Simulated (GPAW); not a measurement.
A run of GPAW 26.7.0 is set up as follows.

The input run.py:

```python
from ase import Atoms
from ase.eos import EquationOfState
from ase.io import Trajectory
from ase.units import GPa
from gpaw import GPAW, PW

atoms = Atoms(['Ta', 'Ta', 'Ta', 'Ru'],
              cell=[[0.0, 3.21828661, 3.21828661],
                    [3.21828661, 0.0, 3.21828661],
                    [3.21828661, 3.21828661, 0.0]],
              scaled_positions=[[0.5, 0.5, 0.5],
                                [0.75, 0.75, 0.75],
                                [0.25, 0.25, 0.25],
                                [0.0, 0.0, 0.0]],
              pbc=True)

traj = Trajectory('eos.traj', 'w')
volumes, energies = [], []
for x in [0.94, 0.96, 0.98, 1.0, 1.02, 1.04, 1.06]:
    a = atoms.copy()
    a.set_cell(atoms.cell * x**(1 / 3), scale_atoms=True)
    calc = GPAW(mode=PW(600),
                xc='LDA',
                kpts={'size': (7, 7, 7), 'gamma': True},
                occupations={'name': 'fermi-dirac', 'width': 0.05},
                nbands=49,
                convergence={'density': 1e-05, 'energy': 1e-05},
                maxiter=150,
                txt=f'eos-{x:.2f}.txt')
    a.calc = calc
    energies.append(a.get_potential_energy(force_consistent=True))
    volumes.append(a.get_volume())
    p = -a.get_stress()[:3].mean() / GPa
    calc.write(f'eos-{x:.2f}.gpw')
    traj.write(a)
    print(f'{x:.2f} {volumes[-1]:10.4f} A^3 {energies[-1]:14.6f} eV {p:9.3f} GPa', flush=True)

v0, e0, B = EquationOfState(volumes, energies, eos='birchmurnaghan').fit()
print(f'V0 = {v0:.4f} A^3, E0 = {e0:.6f} eV, B0 = {B / GPa:.2f} GPa')
```

Potentials or basis: the program's PAW data sets (release 1.2.1) made for this functional, pw.

Command:

```sh
$ OMP_NUM_THREADS=1 python run.py
```

Task: What does it give for the pressure derivative of the bulk modulus?

Result: 4.3.

Task: What does it give for the equilibrium volume?

Result: 15.94 Å³/atom.

Task: Predict the bulk modulus.

Result: 257 GPa.

Energy against volume, from the lowest point:
```csv
volume (Å³/atom),energy (meV/atom)
15.667,3.61
16.000,0.00
16.333,7.33
16.666,24.47
17.000,50.39
17.333,84.17
17.666,125.02
```

Spin-orbit coupling is left out, which matters for the levels of Ta.

The LDA equation of state behind this (4 atoms in its input) needed 6 min of wall time on one thread of Arm Neoverse V2. The host was shared with other jobs.
